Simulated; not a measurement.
AlGaAs2 under changes of volume

One of the cells (22.804 Å³/atom); the others are scaled copies at fixed shape and fractional positions:

```
As Ga Al
1.0
     2.00566    1.15797    6.54588
    -2.00566    1.15797    6.54588
     0.00000   -2.31594    6.54588
As Ga Al
2 1 1
Cartesian
  0.0000 0.0000 7.3588
  0.0000 0.0000 17.1860
  0.0000 0.0000 9.8163
  0.0000 0.0000 0.0047
```

The cell comes from a database or a generator and needn't be the stable form of this composition.

```yaml
Program: an electronic-structure code
Functional: LDA
Potentials_or_basis: built-in PAW
Cutoff: "420 eV (not typed: the program's choice for these potentials)"
k_mesh: 8 × 8 × 8
Occupations: fermi-dirac, width 0.05 eV
Spin: no spin polarisation
```

```csv
volume (Å³/atom),energy over the lowest point (meV/atom),pressure (GPa),gap on the mesh (eV),largest force (eV/Å)
21.436,5.40,2.7,1.05,0.073
21.892,0.35,0.9,0.93,0.069
22.348,0.00,-0.6,0.81,0.065
22.804,3.83,-2.0,0.69,0.061
23.260,?,?,?,?
23.716,22.32,-4.4,0.45,0.052
24.172,36.21,-5.4,0.34,0.048
```

**Question.** What does the run at 23.260 Å³/atom give?

**Answer.** Energy over the lowest point 11.41 meV/atom; pressure -3.3 GPa; gap on the mesh 0.57 eV; largest force 0.057 eV/Å.

Worked out: A Birch-Murnaghan fit of order 3 (a polynomial in V^(-2/3)) to the other rows has its minimum at 22.15 Å³/atom with B0 = V·E''(V) = 75 GPa and B' = 4.5 at fixed shape and positions, which overstates the stiffness. It gives 11.41 meV/atom at 23.260 Å³/atom, against the run's 11.41, and -dE/dV = -3.3 GPa, against -3.3. A straight line through the other rows of the gap, of slope -5.94 eV per unit of ln V (its deformation potential), gives 0.57 eV, against the run's 0.57.

Energies are extrapolated to zero smearing.

Caveats: the PAW data sets come from PBE, with cores solved anew for the run's functional, which leaves a small shift of forces and pressure.

A mesh can miss the band edges. Spin-orbit coupling on As, Ga is left out.

Cost: 7 timed runs behind this (LDA single point; inputs of 4 atoms) needed 4 to 6.3 s of wall time each (median 4.8 s), on 2 threads of Intel Xeon 6975P-C (Granite Rapids). Launch command: `dft run input.yaml --threads 2 --pin off --max-ram 5632MiB --backend cpu --events-out ev --progress --plain --runs-dir out`. The hosts were shared, and the program was a development build.
